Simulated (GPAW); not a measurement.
Hf:

```
CELL_PARAMETERS angstrom
4.96233 0.00000 0.00000
-2.48116 4.29750 0.00000
0.00000 0.00000 3.08623
ATOMIC_POSITIONS crystal
Hf 0.00000 0.00000 0.00000
Hf 0.33333 0.66667 0.50000
Hf 0.66667 0.33333 0.50000
```

This isn't the form of Hf at room conditions, which is hcp.

| Property | Result |
| --- | --- |
| Program | GPAW 26.7.0 |
| Task | relaxation of cell and atoms |
| Functional | PBEsol |
| Dispersion | D3(BJ) |
| Potentials or basis | PAW data sets generated in the run's folder for this functional |
| Cutoff | 600 eV |
| Basis | pw |
| k mesh | 5 × 5 × 6 |
| Occupations | fermi-dirac, width 0.05 eV |
| Spin | no spin polarisation |

At the start: pressure -6.2 GPa; volume 21.94 Å³/atom.

Question: Where does the relaxation end?

Answer: Over 5 steps the energy falls by 24.9 meV/atom and the volume is 20.73 Å³/atom (-5.5 %); space group P6/mmm (No. 191, to 0.05 Å).

The path:
| step | energy change (eV) | largest force (eV/Å) | pressure (GPa) | volume (Å³) |
| --- | --- | --- | --- | --- |
| 1 | 0.0000 | 0.0000 | -6.24 | 65.82 |
| 2 | -0.0282 | 0.0000 | -5.00 | 65.02 |
| 3 | -0.0745 | 0.0000 | 0.26 | 62.06 |
| 4 | -0.0746 | 0.0000 | -0.01 | 62.20 |
| 5 | -0.0746 | 0.0000 | -0.01 | 62.20 |

Final structure:
```
Hf
1.0
     4.86826    0.00000    0.00000
    -2.43413    4.21603    0.00000
     0.00000    0.00000    3.03047
Hf
3
Direct
  0.00000 0.00000 0.00000
  0.33333 0.66667 0.50000
  0.66667 0.33333 0.50000
```

Caveat: the real-space grid changes only in steps as the cell moves; pairwise dispersion overbinds metals, which lowers pressure and volume.

Run time: the PBEsol+D3(BJ) cell relaxation behind this (3 atoms in its input) took 2.3 min of wall time on one thread of Arm Neoverse V1. The host was shared, so the time is rough.
